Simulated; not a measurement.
## Energy ranking of Sr2NiMoO6 structures

Method: DFT PBE, scalar-relativistic, plane waves, PAW. Settings: cutoff 420 eV, Γ-centred meshes no coarser than 0.19 Å⁻¹ for metals and 0.3 Å⁻¹ for insulators (2π included), Gaussian smearing.

Temperature and zero-point effects are left out. Only the structures computed here compete, so a lower one can exist. Compounds of this kind are mostly antiferromagnets with correlated d electrons. The runs began with parallel moments and used no Hubbard U, so such a phase can lie too high, and one that is known to be stable (NiO, say) can come out unstable. Magnetic atoms first started from parallel or listed moments, and other orders weren't tried. The functional can misorder magnetic and non-magnetic phases.

```
#   started from      space group  atoms  V (Å³/atom)  ΔE (meV/atom)  gap on mesh (eV)  net m per atom / largest site m (μB)
1  database cell    I4/m (No. 87)     10         12.4              0              0.75                           0.20 / 1.56
2  database cell  Fm-3m (No. 225)     10         12.4              7              0.91                           0.20 / 1.57
```

The lowest structure: Space group I4/m (No. 87), tetragonal, a = 5.572 Å, c = 7.986 Å. Around Sr lie 4 O at 2.61 Å, 4 O at 2.79 Å and 4 O at 3.02 Å (next Ni at 3.43 Å); Ni has 6 O at 2.05–2.06 Å; Mo has 6 O at 1.93 Å; O on Wyckoff site e (2 atoms of the primitive cell) is coordinated by 1 Mo at 1.93 Å and 1 Ni at 2.06 Å; around O on Wyckoff site h (4 atoms of the primitive cell) lie 1 Mo at 1.93 Å and 1 Ni at 2.05 Å. Its energy against the elements is -2.209 eV/atom. Formation energies are uncorrected and refer to the lowest elemental structures computed at the same level (O₂ as a molecule).

```cif
data_structure
_symmetry_space_group_name_H-M 'I4/m'
_symmetry_Int_Tables_number 87
_cell_length_a 5.5715
_cell_length_b 5.5715
_cell_length_c 7.9859
_cell_angle_alpha 90.000
_cell_angle_beta 90.000
_cell_angle_gamma 90.000
_cell_volume 247.89
loop_
_atom_site_label
_atom_site_type_symbol
_atom_site_symmetry_multiplicity
_atom_site_Wyckoff_symbol
_atom_site_fract_x
_atom_site_fract_y
_atom_site_fract_z
_atom_site_occupancy
Sr1 Sr 4 d 0.00000 0.50000 0.25000 1
Ni1 Ni 2 b 0.50000 0.50000 0.00000 1
Mo1 Mo 2 a 0.00000 0.00000 0.00000 1
O1 O 4 e 0.00000 0.00000 0.24198 1
O2 O 8 h 0.27916 0.20470 0.00000 1
```

The second: Space group Fm-3m (No. 225), cubic, a = 7.919 Å. Around Sr lie 12 O at 2.80 Å; around Ni lie 6 O at 2.04 Å; Mo has 6 O at 1.92 Å; around O lie 1 Mo at 1.92 Å and 1 Ni at 2.04 Å.

Time and hardware: 10 of the runs behind this took 2.9 s to 12 min of wall time each (median 28 s), on 1 to 4 threads of various Arm Neoverse and Intel Xeon processors (where recorded). For example: PBE cell relaxation (5 runs), 2.9 s to 12 min each on 1 to 4 threads; PBE relaxation (2 atoms), 87 s on one thread. Launch command of the longest: `dft run input.yaml --threads 1 --pin off --max-ram 2560MiB --backend cpu --events-out ev --progress --plain --runs-dir out`. The times give a sense of scale, and aren't a controlled comparison. Some hosts were shared with other jobs. The program was a development build.
